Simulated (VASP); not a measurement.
# W2C (Pbcn) in VASP: electric field gradients with PBEsol

Aim: the electric field gradients of W2C with PBEsol.

Everything below comes from runs of VASP 6.6.1. Logs are shortened: lines on timing, memory, paths and dates and some standing lists are left out, and cuts for length are marked.

### Step 1. The crystal as given

Symmetry: Pbcn, No. 60, orthorhombic system. Conventional cell: a = 4.756 Å, b = 6.111 Å, c = 5.237 Å, α = 90.00°, β = 90.00°, γ = 90.00°. W (site symmetry 1) is surrounded by 3 C at 2.12 to 2.14 Å. C (site symmetry 2) has 6 W at 2.12 to 2.14 Å as nearest neighbours.

The cell comes from a database or a generator and needn't be the stable form of this composition.

### Step 2. Electric field gradients, PBEsol

Contents of INCAR:

```
SYSTEM = W2C
ALGO = Normal ; EDIFF = 1E-7
ENCUT = 600 ; GGA = PS
ISIF = 2 ; ISMEAR = -1
LASPH = .True. ; LCHARG = .False.
LEFG = .True. ; LREAL = .False.
LWAVE = .False. ; NELM = 80
PREC = Accurate ; SIGMA = 0.05
```

Contents of KPOINTS:

```
k-points
0
Gamma
  7 6 6
  0 0 0
```

Contents of POSCAR:

```
W2C
1.0
    4.7563220000      0.0000000000      0.0000000000
    0.0000000000      6.1110340000      0.0000000000
    0.0000000000      0.0000000000      5.2372650000
W C
8 4
Direct
    0.2448050000      0.1235800000      0.0811870000
    0.7448050000      0.3764200000      0.9188130000
    0.2551950000      0.3764200000      0.5811870000
    0.7551950000      0.1235800000      0.4188130000
    0.2448050000      0.8764200000      0.5811870000
    0.7448050000      0.6235800000      0.4188130000
    0.2551950000      0.6235800000      0.0811870000
    0.7551950000      0.8764200000      0.9188130000
    0.5000000000      0.1217500000      0.7500000000
    0.0000000000      0.3782500000      0.2500000000
    0.5000000000      0.8782500000      0.2500000000
    0.0000000000      0.6217500000      0.7500000000
```

Potentials or basis: VASP PAW PBE potentials, release 64 (W_sv, C).

On the command line:

```
$ cat potpaw_PBE.64/W_sv/POTCAR potpaw_PBE.64/C/POTCAR > POTCAR
$ mpirun -np 1 vasp_std > vasp.out
```

OUTCAR:

```text
SYSTEM = W2C
   EDIFF = 1E-7
   ENCUT = 600
   GGA = PS
   ISIF = 2
   ISMEAR = -1
   LASPH = .True.
   LREAL = .False.
   NELM = 80
   PREC = Accurate

 ion  position               nearest neighbor table
   1  0.245  0.124  0.081-   9 2.12  11 2.12  10 2.14   8 2.90   4 2.92   2 2.96   2 2.96   8 2.98
                             4 3.00   5 3.02   5 3.02   3 3.04   3 3.04   7 3.06   7 3.06
   2  0.745  0.376  0.919-  10 2.12  12 2.12   9 2.14   7 2.90   3 2.92   1 2.96   1 2.96   7 2.98
                             3 3.00   6 3.02   6 3.02   4 3.04   4 3.04   8 3.06   8 3.06
   3  0.255  0.376  0.581-  10 2.12  12 2.12   9 2.14   6 2.90   2 2.92   4 2.96   4 2.96   6 2.98
                             2 3.00   7 3.02   7 3.02   1 3.04   1 3.04   5 3.06   5 3.06
   4  0.755  0.124  0.419-   9 2.12  11 2.12  10 2.14   5 2.90   1 2.92   3 2.96   3 2.96   5 2.98
                             1 3.00   8 3.02   8 3.02   2 3.04   2 3.04   6 3.06   6 3.06
   5  0.245  0.876  0.581-  11 2.12   9 2.12  12 2.14   4 2.90   8 2.92   6 2.96   6 2.96   4 2.98
                             8 3.00   1 3.02   1 3.02   7 3.04   7 3.04   3 3.06   3 3.06
   6  0.745  0.624  0.419-  12 2.12  10 2.12  11 2.14   3 2.90   7 2.92   5 2.96   5 2.96   3 2.98
                             7 3.00   2 3.02   2 3.02   8 3.04   8 3.04   4 3.06   4 3.06
   7  0.255  0.624  0.081-  12 2.12  10 2.12  11 2.14   2 2.90   6 2.92   8 2.96   8 2.96   2 2.98
                             6 3.00   3 3.02   3 3.02   5 3.04   5 3.04   1 3.06   1 3.06
   8  0.755  0.876  0.919-  11 2.12   9 2.12  12 2.14   1 2.90   5 2.92   7 2.96   7 2.96   1 2.98
                             5 3.00   4 3.02   4 3.02   6 3.04   6 3.04   2 3.06   2 3.06
   9  0.500  0.122  0.750-   1 2.12   4 2.12   5 2.12   8 2.12   3 2.14   2 2.14
  10  0.000  0.378  0.250-   2 2.12   3 2.12   6 2.12   7 2.12   1 2.14   4 2.14
  11  0.500  0.878  0.250-   5 2.12   8 2.12   1 2.12   4 2.12   7 2.14   6 2.14
  12  0.000  0.622  0.750-   6 2.12   7 2.12   2 2.12   3 2.12   5 2.14   8 2.14

  LATTYP: Found a simple orthorhombic cell.
 ALAT       =     4.7563220000
 B/A-ratio  =     1.1011165771
 C/A-ratio  =     1.2848234413

  Lattice vectors:

 A1 = (  -4.7563220000,   0.0000000000,   0.0000000000)
 A2 = (   0.0000000000,   0.0000000000,   5.2372650000)
 A3 = (   0.0000000000,   6.1110340000,   0.0000000000)

Analysis of symmetry for initial positions (statically):
=====================================================================
 Subroutine PRICEL returns:
 Original cell was already a primitive cell.

 Routine SETGRP: Setting up the symmetry group for a
 simple orthorhombic supercell.

 Subroutine GETGRP returns: Found  8 space group operations
 (whereof  2 operations were pure point group operations)
 out of a pool of  8 trial point group operations.

The static configuration has the point symmetry S_2 .
 The point group associated with its full space group is D_2h.

[... 2108 lines left out ...]
      1.16437      0.75520      0.42520         0.048920     -0.009082     -0.012932
      3.54253      2.30032      4.81207         0.048920      0.009082      0.012932
      1.21379      2.30032      3.04383        -0.048920      0.009082     -0.012932
      3.59195      0.75520      2.19343        -0.048920     -0.009082      0.012932
      1.16437      5.35583      3.04383         0.048920      0.009082     -0.012932
      3.54253      3.81072      2.19343         0.048920     -0.009082      0.012932
      1.21379      3.81072      0.42520        -0.048920     -0.009082     -0.012932
      3.59195      5.35583      4.81207        -0.048920      0.009082      0.012932
      2.37816      0.74402      3.92795         0.000000      0.007054     -0.000000
      0.00000      2.31150      1.30932         0.000000     -0.007054     -0.000000
      2.37816      5.36702      1.30932         0.000000     -0.007054     -0.000000
      0.00000      3.79954      3.92795         0.000000      0.007054     -0.000000
 -----------------------------------------------------------------------------------
    total drift:                                0.000000      0.000000      0.000000

  FREE ENERGIE OF THE ION-ELECTRON SYSTEM (eV)
  ---------------------------------------------------
  free  energy   TOTEN  =      -149.8826222037 eV

  energy  without entropy=     -149.8342635240  energy(sigma->0) =     -149.85844286

 Electric field gradients (V/A^2)
---------------------------------------------------------------------
 ion       V_xx      V_yy      V_zz      V_xy      V_xz      V_yz
---------------------------------------------------------------------
   1     -42.466     7.606    34.860   118.314    88.827    -9.970
   2     -42.466     7.606    34.860  -118.314   -88.827    -9.970
   3     -42.466     7.606    34.860   118.314   -88.827     9.970
   4     -42.466     7.606    34.860  -118.314    88.827     9.970
   5     -42.466     7.606    34.860  -118.314    88.827     9.970
   6     -42.466     7.606    34.860   118.314   -88.827     9.970
   7     -42.466     7.606    34.860  -118.314   -88.827    -9.970
   8     -42.466     7.606    34.860   118.314    88.827    -9.970
   9       2.696    -0.717    -1.979    -0.000     0.699    -0.000
  10       2.696    -0.717    -1.979     0.000    -0.699    -0.000
  11       2.696    -0.717    -1.979     0.000     0.699     0.000
  12       2.696    -0.717    -1.979    -0.000    -0.699    -0.000
---------------------------------------------------------------------

 Electric field gradients after diagonalization (V/A^2)
 (convention: |V_zz| > |V_xx| > |V_yy|)
----------------------------------------------------------------------
 ion       V_xx      V_yy      V_zz     asymmetry (V_yy - V_xx)/ V_zz
----------------------------------------------------------------------
   1     133.396    34.200  -167.595       0.592
   2     133.396    34.200  -167.595       0.592
   3     133.396    34.200  -167.595       0.592
   4     133.396    34.200  -167.595       0.592
   5     133.396    34.200  -167.595       0.592
   6     133.396    34.200  -167.595       0.592
   7     133.396    34.200  -167.595       0.592
   8     133.396    34.200  -167.595       0.592
   9      -2.081    -0.717     2.799       0.488
  10      -2.081    -0.717     2.799       0.488
  11      -2.081    -0.717     2.799       0.488
  12      -2.081    -0.717     2.799       0.488
----------------------------------------------------------------------

           NMR quadrupolar parameters

 Cq : quadrupolar parameter    Cq=e*Q*V_zz/h
 eta: asymmetry parameters     (V_yy - V_xx)/ V_zz
 Q  : nuclear electric quadrupole moment in mb (millibarn)
----------------------------------------------------------------------
 ion       Cq(MHz)       eta       Q (mb)
----------------------------------------------------------------------
   1      -0.405       0.592       1.000
   2      -0.405       0.592       1.000
   3      -0.405       0.592       1.000
   4      -0.405       0.592       1.000
   5      -0.405       0.592       1.000
   6      -0.405       0.592       1.000
   7      -0.405       0.592       1.000
   8      -0.405       0.592       1.000
   9       0.007       0.488       1.000
  10       0.007       0.488       1.000
  11       0.007       0.488       1.000
  12       0.007       0.488       1.000
----------------------------------------------------------------------
```

Wall time 11 min (1 thread of Intel Xeon Platinum 8488C (Sapphire Rapids), shared host); peak memory 0.7 GiB.

Results:

```
Free energy            : -149.8826 eV
Pressure               : -9.5 GPa
Largest force          : 0.051 eV/Å
Band gap on the k mesh : none (metal or under the smearing width)
```

Forces in eV/Å, atoms in the order of the input:
```
W    0.049 -0.009 -0.013
W    0.049  0.009  0.013
W   -0.049  0.009 -0.013
W   -0.049 -0.009  0.013
W    0.049  0.009 -0.013
W    0.049 -0.009  0.013
W   -0.049 -0.009 -0.013
W   -0.049  0.009  0.013
C    0.000  0.007  0.000
C    0.000 -0.007  0.000
C    0.000 -0.007  0.000
C    0.000  0.007  0.000
```

Stress tensor (GPa, compression positive):
```
-9.77  0.00  0.00
 0.00 -9.38  0.00
 0.00  0.00 -9.46
```

Levels at points of the mesh, in eV from the Fermi level:
```csv
k point,band 60,band 61,band 62,band 63,band 64,band 65,band 66,band 67,band 68,band 69
"(0.00, 0.00, 0.00)",-1.51,-1.24,-1.13,-0.89,-0.77,-0.66,0.53,0.55,1.24,1.29
"(0.00, 0.50, 0.00)",-2.04,-0.76,-0.76,-0.40,-0.40,0.21,0.21,0.79,0.79,0.86
"(0.00, 0.00, 0.50)",-2.12,-0.55,-0.55,0.17,0.17,0.40,0.40,0.68,0.68,1.99
"(0.00, 0.50, 0.50)",-2.41,0.07,0.07,0.07,0.07,0.62,0.62,0.62,0.62,1.77
```

Electric field gradients, principal values (V/Å²):
| atom | Vxx | Vyy | Vzz |
| --- | --- | --- | --- |
| 1 W | 34.200 | 133.396 | -167.595 |
| 2 W | 34.200 | 133.396 | -167.595 |
| 3 W | 34.200 | 133.396 | -167.595 |
| 4 W | 34.200 | 133.396 | -167.595 |
| 5 W | 34.200 | 133.396 | -167.595 |
| 6 W | 34.200 | 133.396 | -167.595 |
| 7 W | 34.200 | 133.396 | -167.595 |
| 8 W | 34.200 | 133.396 | -167.595 |
| 9 C | -0.717 | -2.081 | 2.799 |
| 10 C | -0.717 | -2.081 | 2.799 |
| 11 C | -0.717 | -2.081 | 2.799 |
| 12 C | -0.717 | -2.081 | 2.799 |

Caveat: the PAW data sets were made with another functional, which shifts forces and pressure a little.
